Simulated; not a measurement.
The cell is Cu4SnP10 (R3m) from a database structure; cell and atoms were relaxed with r2SCAN. It is trigonal, R3m (No. 160); conventional cell a = 7.276 Å, c = 17.762 Å, 18.10 Å³ an atom. Around Cu lie 4 P at 2.26 Å; around Cu lie 3 P at 2.23–2.24 Å; around Sn lie 3 P at 2.74 Å; around P lie 2 P at 2.18 Å and 2 Cu at 2.23 Å; around P lie 3 P at 2.18 Å and 1 Cu at 2.26 Å; around P lie 3 P at 2.18–2.20 Å and 1 Cu at 2.26 Å; around P lie 2 P at 2.20 Å and 1 Cu at 2.24 Å and 1 Sn at 2.74 Å.

```cif
data_structure
_symmetry_space_group_name_H-M 'R3m:H'
_symmetry_Int_Tables_number 160
_cell_length_a 7.2764
_cell_length_b 7.2764
_cell_length_c 17.7623
_cell_angle_alpha 90.000
_cell_angle_beta 90.000
_cell_angle_gamma 120.000
_cell_volume 814.46
loop_
_atom_site_label
_atom_site_type_symbol
_atom_site_symmetry_multiplicity
_atom_site_Wyckoff_symbol
_atom_site_fract_x
_atom_site_fract_y
_atom_site_fract_z
_atom_site_occupancy
Cu1 Cu 3 a 0.33333 0.66667 0.66680 1
Cu2 Cu 9 b 0.67373 0.83686 0.20683 1
Sn1 Sn 3 a 0.33333 0.66667 0.09473 1
P1 P 9 b 0.49643 0.99285 0.49883 1
P2 P 3 a 0.33333 0.66667 0.53978 1
P3 P 9 b 0.49797 0.99595 0.37603 1
P4 P 9 b 0.65736 0.82868 0.33278 1
```

4 runs of a plane-wave code on this cell differ in the functional (and in the settings that go with it). Levels are in eV from each run's valence top; v1 is the last filled band, c1 the first empty one.

Run A, mean stress 0.0 GPa (compression positive):

| point | v5 | v3 | v1 | c1 | c2 | c3 |
| --- | --- | --- | --- | --- | --- | --- |
| Γ | -0.40 | -0.17 | 0.00 | 1.24 | 1.24 | 1.58 |
| T | -1.10 | -0.77 | -0.66 | 0.59 | 1.54 | 1.54 |
| H₂ | -1.52 | -1.17 | -0.36 | 1.63 | 1.79 | 2.39 |
| L | -1.10 | -0.79 | -0.14 | 0.86 | 1.90 | 1.95 |

Run B, mean stress +0.7 GPa (compression positive):

| point | v5 | v3 | v1 | c1 | c2 | c3 |
| --- | --- | --- | --- | --- | --- | --- |
| Γ | -0.45 | -0.15 | 0.00 | 1.70 | 1.70 | 2.09 |
| T | -1.22 | -0.81 | -0.70 | 1.04 | 2.05 | 2.05 |
| H₂ | -1.73 | -1.35 | -0.35 | 2.17 | 2.28 | 3.01 |
| L | -1.26 | -0.83 | -0.18 | 1.32 | 2.44 | 2.50 |

Run C, mean stress +2.2 GPa (compression positive):

| point | v5 | v3 | v1 | c1 | c2 | c3 |
| --- | --- | --- | --- | --- | --- | --- |
| Γ | -0.39 | -0.19 | 0.00 | 1.03 | 1.03 | 1.34 |
| T | -1.10 | -0.76 | -0.64 | 0.37 | 1.32 | 1.32 |
| H₂ | -1.51 | -1.17 | -0.38 | 1.46 | 1.59 | 2.17 |
| L | -1.10 | -0.77 | -0.16 | 0.70 | 1.66 | 1.71 |

Run D, mean stress +0.5 GPa (compression positive):

| point | v5 | v3 | v1 | c1 | c2 | c3 |
| --- | --- | --- | --- | --- | --- | --- |
| Γ | -0.44 | -0.14 | 0.00 | 2.38 | 2.38 | 2.78 |
| T | -1.24 | -0.81 | -0.72 | 1.68 | 2.73 | 2.73 |
| H₂ | -1.75 | -1.37 | -0.32 | 2.83 | 2.94 | 3.71 |
| L | -1.27 | -0.84 | -0.17 | 1.96 | 3.13 | 3.19 |

Question: Match the runs to PBE, r2SCAN, HSE06, PBE0.

Answer: A is r2SCAN, B is HSE06, C is PBE, D is PBE0. In order of the gap: PBE 0.37, r2SCAN 0.59, HSE06 1.04, PBE0 1.68 eV. The stress vanishes for r2SCAN, which relaxed the cell.

Spin-unpolarised throughout; all numbers are computed.

Spin-orbit coupling is left out, which matters wherever the heavy atoms make up the band edges.

The stress of a hybrid is loosely converged in these runs.

Wall-clock times with 15 atoms in the input: r2SCAN relaxation, 11 s; PBE band structure, 12 s; r2SCAN single point, 16 s; PBE relaxation, 27 s; PBE0 single point, 3 min; HSE06 single point, 3.3 min. They ran on one NVIDIA H100 GPU, with 2 threads of AMD EPYC 7R13 (Zen 3). The times give a sense of scale, and aren't a controlled comparison. The hosts were shared with other jobs. The program was a development build.
